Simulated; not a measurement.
Density of states of Y₂SeO₂ (P-3m1, a = 3.845 Å, b = 3.845 Å, c = 6.835 Å, α = 90.00°, β = 90.00°, γ = 120.00°), in states per eV and primitive cell, averaged over bins of 0.4 eV. The calculation used an electronic-structure code, DFT PBE, scalar-relativistic, plane waves, PAW.

Settings: cutoff 420 eV, Γ-centred mesh 9×9×4 on the computed 5-atom cell, Gaussian smearing of 0.02 eV; no spin polarisation.

The cell is relaxed at this level. The states (both spins) are summed by tetrahedra on a 14×14×6 mesh at the self-consistent density. Energies are bin centres; the table starts no lower than −8 eV and ends at 6 eV, or lower where the solved bands end.

The gap is 2.15 eV at this level, with the zero inside it.

```csv
E − E_F (eV),total,O 2p,Y 4d,Se 4p,Y 5s
-5.85,0.89,0.50,0.20,0.10,0.07
-5.45,3.85,2.34,0.81,0.38,0.22
-5.05,6.24,4.36,1.26,0.31,0.13
-4.65,7.46,5.11,1.34,0.66,0.14
-4.25,5.34,3.41,0.85,0.82,0.14
-3.85,3.55,2.44,0.46,0.49,0.08
-3.45,3.89,2.67,0.35,0.72,0.03
-3.05,3.68,1.36,0.45,1.74,0.06
-2.65,4.55,1.41,0.39,2.55,0.08
-2.25,3.02,0.55,0.33,2.05,0.02
-1.85,1.47,0.16,0.18,1.11,0.01
-1.45,0.89,0.07,0.09,0.71,0.00
-1.05,0.16,0.01,0.01,0.14,0.00
-0.65,0.00,0.00,0.00,0.00,0.00
-0.25,0.00,0.00,0.00,0.00,0.00
0.15,0.00,0.00,0.00,0.00,0.00
0.55,0.00,0.00,0.00,0.00,0.00
0.95,0.01,0.00,0.01,0.00,0.00
1.35,0.47,0.04,0.38,0.00,0.01
1.75,1.74,0.23,1.27,0.02,0.07
2.15,2.75,0.37,1.97,0.03,0.14
2.55,1.74,0.12,1.38,0.04,0.06
```

The columns after the total are the main Löwdin projections on the occupied valence shells of the potentials; 4 others are left out. The rest of the total lies in those, in shells that are empty in the free atom, which aren't projected, and between the atoms.

Whether Y2SeO2 exists in this form wasn't checked.

Time and hardware: 4 timed runs behind this (inputs of 2 to 5 atoms) took 7.2 to 47 s of wall time each, on one thread (processor not recorded). Among them: PBE single point, 47 s. The program was a development build.
